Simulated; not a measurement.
Runs of the program on SrAs2Ru2. The structure is tetragonal, space group I4/mmm (No. 139). Conventional cell: a = 4.175 Å, b = 4.175 Å, c = 11.401 Å, α = 90.00°, β = 90.00°, γ = 90.00°. Ru (site symmetry -4m2) has 4 As at 2.42 Å as nearest neighbours. Around Sr (site symmetry 4/mmm) lie 8 As at 3.37 Å and 8 Ru at 3.53 Å. Around As (site symmetry 4mm) lie 4 Ru at 2.42 Å. The cell is a database's computed one.

```csv
task,level,cell,smearing,points for each segment of the path,gap on the mesh (eV),pressure (GPa),relaxed volume (Å³/atom),largest force (eV/Å)
relaxation of cell and atoms,PBE,relaxed,fermi-dirac 0.05 eV,-,-,0.0,20.08,-
relaxation of cell and atoms,BLYP+D3(BJ),relaxed,fermi-dirac 0.05 eV,-,-,0.0,(a),0.01
relaxation of cell and atoms,BLYP+D4,relaxed,fermi-dirac 0.05 eV,-,-,0.0,19.92,-
single point,PBE,as given,gaussian 0.015 eV,-,none,2.2,-,0.36
relaxation of cell and atoms,revPBE+D3(BJ),relaxed,fermi-dirac 0.05 eV,-,-,0.0,18.45,-
relaxation of cell and atoms,revPBE+D4,relaxed,fermi-dirac 0.05 eV,-,none,0.0,(b),-
single point,PBE,as given,gaussian 0.011 eV,-,none,2.2,-,0.36
band structure,PBE,as given,fermi-dirac 0.05 eV,14,none,2.2,-,0.37
```

Alike in all rows: potentials or basis built-in PAW; no spin polarisation; k mesh 9 × 9 × 9; cutoff (eV) 420.

Task: Fill in the values left out.

Result: (a) 19.01; (b) 19.13.

Caveats: the plane-wave basis is chosen anew once the cell has moved, so the energies of steps on either side of that aren't comparable (some runs); the PAW data sets come from PBE, with cores solved anew for the run's functional, which leaves a small shift of forces and pressure (some runs); pairwise dispersion overbinds metals, which lowers pressure and volume (some runs).

A k mesh can miss the band edges, and the runs leave out spin-orbit coupling on As, Ru, Sr.

A gap of «none» marks a metal or a gap under the smearing width.

Wall-clock times with 5 atoms in the input: PBE single point (2 runs), 2.7 to 4 s each; PBE band structure, 7.2 s; PBE cell relaxation, 13 s; BLYP+D4 cell relaxation, 23 s; BLYP+D3(BJ) cell relaxation, 27 s; revPBE+D3(BJ) cell relaxation, 28 s; revPBE+D4 cell relaxation, 31 s. They ran on 2 threads of AMD EPYC 9R45 (Zen 5) or Intel Xeon 6975P-C (Granite Rapids). Launch command: `dft run input.yaml --threads 2 --pin off --max-ram 5632MiB --backend cpu --events-out ev --progress --plain --runs-dir out`. Each time covers all that its run computed. The hosts were shared with other jobs. The program was a development build.
